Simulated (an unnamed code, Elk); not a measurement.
## Do two all-electron codes agree on ZrOs?

```
CELL_PARAMETERS angstrom
3.26300 0.00000 0.00000
0.00000 3.26300 0.00000
0.00000 0.00000 3.26300
ATOMIC_POSITIONS crystal
Zr 0.50000 0.50000 0.50000
Os 0.00000 0.00000 0.00000
```

Atoms are numbered in the order listed.

The cell is COD entry 1523503, as deposited and not checked against the literature; nothing was relaxed.

Spin–orbit coupling is left out, though it moves levels of the heavy atoms by tenths of an eV or more.

All numbers are computed: DFT, PBE, all-electron LAPW, scalar-relativistic (unnamed code); DFT, PBE, all-electron APW+lo, Dirac cores, scalar-relativistic bands (Elk 11.2.3 with local patches).

For LAPW: a Γ-centred 13×13×13 k mesh, Fermi–Dirac smearing of 0.03 eV, basis error target 0.25 meV/atom, no spin polarisation. Elk uses a Γ-centred 10×10×10 k mesh, Fermi–Dirac smearing of 0.0272 eV, R·Kmax = 8 on the mean sphere radius, lmax = 10.

Levels are in eV from the Fermi level of each run, named by the unnamed code's filling and matched by band index.

**Question.** Give the gap or its absence and band levels at some symmetry points as each program finds them.

**Answer.** Gap: none: bands cross the Fermi level, a metal.
| quantity | unnamed code | Elk | difference |
| --- | --- | --- | --- |
| third level below zero at X (0.000, 0.500, 0.000) | -1.682 | -1.623 | +0.059 |
| highest filled level at X (0.000, 0.500, 0.000) | -0.700 | -0.632 | +0.068 |
| lowest empty level at X (0.000, 0.500, 0.000) | 0.961 | 1.030 | +0.069 |
| third empty level at X (0.000, 0.500, 0.000) | 1.049 | 1.108 | +0.059 |
| third level below zero at M (0.500, 0.500, 0.000) | -4.972 | -4.925 | +0.047 |
| highest filled level at M (0.500, 0.500, 0.000) | -3.317 | -3.263 | +0.054 |
| lowest empty level at M (0.500, 0.500, 0.000) | 0.520 | 0.575 | +0.055 |
| third empty level at M (0.500, 0.500, 0.000) | 1.200 | 1.255 | +0.055 |
| third level below zero at R (0.500, 0.500, 0.500) | -2.142 | -2.089 | +0.053 |
| lowest empty level at R (0.500, 0.500, 0.500) | 0.617 | 0.667 | +0.050 |
| third empty level at R (0.500, 0.500, 0.500) | 3.928 | 4.039 | +0.111 |

**Question.** How closely do the listed levels (all under 8 eV) agree, and where least?

**Answer.** On average within 62 meV; the largest difference is 111 meV, for the third empty level at R (0.500, 0.500, 0.500). Mesh, smearing or basis can differ between the runs, so the differences give a measure of numerical error and don't rank the programs.

Wall times with 2 atoms in the input: unnamed code, 34 s on one thread of Intel Xeon 6975P-C (Granite Rapids). The hosts were shared with other jobs. The unnamed code was a development build.
